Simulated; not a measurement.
Electrons against holes in CrAgS₂, calculated with an electronic-structure code

Space group R3m (No. 160), 4 atoms in the cell of the first input below: a = 7.062 Å, b = 7.062 Å, c = 7.062 Å, α = 28.81°, β = 28.81°, γ = 28.81°.

The structure is a measured one, not always of the ambient phase, with its volume kept and shape and atoms relaxed (pressure 1.6 GPa with this functional, without spin–orbit coupling). Functional: PBE.

Spin–orbit coupling is left out. Kohn–Sham gap between the band edges found on a fine mesh: 0.75 eV. The bands are those of the ferromagnetic state at 0 K, though the crystal may be paramagnetic at the temperatures below. The two spin channels have gaps of 0.82 and 0.98 eV, so dilute carriers at an edge can fill one spin alone; the splitting of the conduction band averages out in a paramagnet.

Band masses are left out, as an edge found on the mesh is not an exact extremum.

The states of the whole zone with their velocity products:

```yaml
crystal:
  lattice:
    - [1.7567252384, 1.0142457893, 6.7647586424]
    - [-1.7567252384, 1.0142457893, 6.7647586424]
    - [0.0, -2.0284915786, 6.7647586424]
  atoms:
    - { symbol: Cr, position: [0.000778619, 0.000778619, 0.000778619], spin: 2.91 }
    - { symbol: Ag, position: [0.1542091312, 0.1542091312, 0.1542091312] }
    - { symbol: S, position: [0.2730266093, 0.2730266093, 0.2730266093] }
    - { symbol: S, position: [0.7333856405, 0.7333856405, 0.7333856405] }
basis:
  ecutwfc: 420
  ecutrho_ratio: 4
kpoints:
  mp_grid: { grid: [12, 12, 12] }
hamiltonian:
  xc: pbe
scf:
  occupations: { method: gaussian, width: 0.05 }
  lower_state_search: "off"
output:
  forces: true
  stress: true
  eigenvalues: true
  populations: true
  states_by_energy: { minimum_broadening: 0.05 }
magnetization:
  spin_polarized: true
checkpoint:
  read: start.run
  write: ck
  compress: false
  write_wavefunctions: false
  write_every: 100000
```

```bash
dft run input.yaml --threads 4 --pin off --max-ram 9216MiB --backend cpu --events-out ev --progress --plain --runs-dir out
```

start.run is the saved state of an earlier run of the same cell.

Time: 13 min on 4 threads of Arm Neoverse V1, on a shared host, peak memory 2.5 GiB.

From that table, at a constant relaxation time τ with Fermi–Dirac weights and rigid bands:

```tsv
T (K)	doping (cm⁻³)	μ − E_F (eV)	σ_xx/τ (10²⁰/Ω m s)	S_xx (μV/K)	Lorenz (10⁻⁸ V²/K²)	ħω_p,xx (eV)
600	n 1e19	0.206	0.00402	-498	2.04	0.140
600	p 1e19	-0.155	0.0013	576	2.32	0.080
600	n 1e20	0.331	0.04	-303	1.98	0.443
600	p 1e20	-0.276	0.0128	384	1.51	0.250
600	n 1e21	0.502	0.384	-135	2.07	1.371
600	p 1e21	-0.411	0.12	193	1.54	0.767
900	n 1e19	0.091	0.00547	-442	12.09	0.164
900	p 1e19	-0.016	0.00284	31	40.01	0.118
900	n 1e20	0.252	0.038	-358	2.00	0.431
900	p 1e20	-0.173	0.0118	405	3.53	0.240
900	n 1e21	0.469	0.361	-177	1.81	1.329
900	p 1e21	-0.367	0.111	227	1.38	0.738
```

Question: Which of the dopings listed at 600 K has the largest power factor S²σ/τ along x?

Answer: n 1e19: 1, p 1e19: 0.43, n 1e20: 3.7, p 1e20: 1.9, n 1e21: 7, p 1e21: 4.5 (10¹¹ W/m K² s), so n 1e21 cm⁻³, if τ is the same for all. The comparison of n with p holds for the ordered state alone: spin-split edges offer fewer states, which lowers S at a given doping.

Caveats: a Lorenz number over 3 comes from carriers at unlike energies: both signs excited across the gap, or a second valley or band; melting, decomposition and changes of phase at these temperatures weren't checked; no scattering is computed, and the gap isn't corrected; not tested for a lower state.

At equal doping and temperature, electrons give the larger σ/τ along x in every row, and the larger plasma energy points to a lighter in-plane conductivity mass. At 600 K holes have the larger thermopower throughout, but not by enough to offset their weaker conduction. The valence edge is probably flatter because S 3p states mix there with localized Cr 3d and Ag 4d states, though no orbital weights are given to confirm this.

The same asymmetry explains the lightly doped rows at 900 K. Thermally excited electrons outweigh their number in the transport and nearly cancel the hole thermopower, which falls to 31 μV/K, while the n-type value drops only modestly. A wider gap would delay this collapse.

For both carrier signs at 600 K, the power factor is still rising at the highest doping listed, as conductivity grows faster than the squared thermopower falls. The calculation therefore identifies the best of the listed dopings but doesn't locate an optimum carrier concentration.
